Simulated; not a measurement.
# Li7NbO6: the gap against volume

Li7NbO6, R3, a = 5.521 Å, c = 14.536 Å. The structure is a Materials Project entry; whether it is the stable form wasn't checked. The program: PBEsol, PAW, 420 eV, Γ-centred 6×6×6 mesh on 14 atoms, Gaussian smearing 0.02 eV; no spin polarisation. Shape and atoms are relaxed at each volume; x = ln(V/V0) with V0 = 9.136 Å³/atom. The gap is read at the mesh points alone.

| x | gap y (eV) |
| --- | --- |
| -0.1278 | 3.973 |
| -0.0943 | 3.931 |
| -0.0619 | 3.891 |
| -0.0305 | 3.853 |
| 0.0000 | 3.817 |
| 0.0296 | 3.784 |
| 0.0583 | 3.753 |
| 0.0953 | ? |

Problem. Fit a straight line to the other rows, give the volume deformation potential of the gap and its pressure coefficient, and predict the missing gap. B0 = 97.0 GPa.

Solution. Means x = -0.03237, y = 3.8574; Σ(Δx)² = 0.02693, ΣΔxΔy = -0.03191; the slope is their ratio. y = 3.8191 − 1.1852 x. The slope is the deformation potential a = dE_g/d ln V = -1.19 eV, and dE_g/dP = −a/B0 = 12.2 meV/GPa. At x = 0.0953 the fit asked for gives 3.706 eV. The run gave 3.716 eV, so the fit is 0.010 eV too low, 3.9 % of the span of the series, against an rms of 0.002 eV on the fitted rows. The row lies outside the fitted range. With a term in x² added, a fit to the same known rows predicts 3.714 eV, so most of the miss is curvature that the known rows already hold.

Semilocal functionals give gaps under the measured ones; changes of the gap mostly carry over better.

Cost: 8 runs of about 36 core-minutes in all, on AMD EPYC 7R43 (Zen 3) (shared hosts).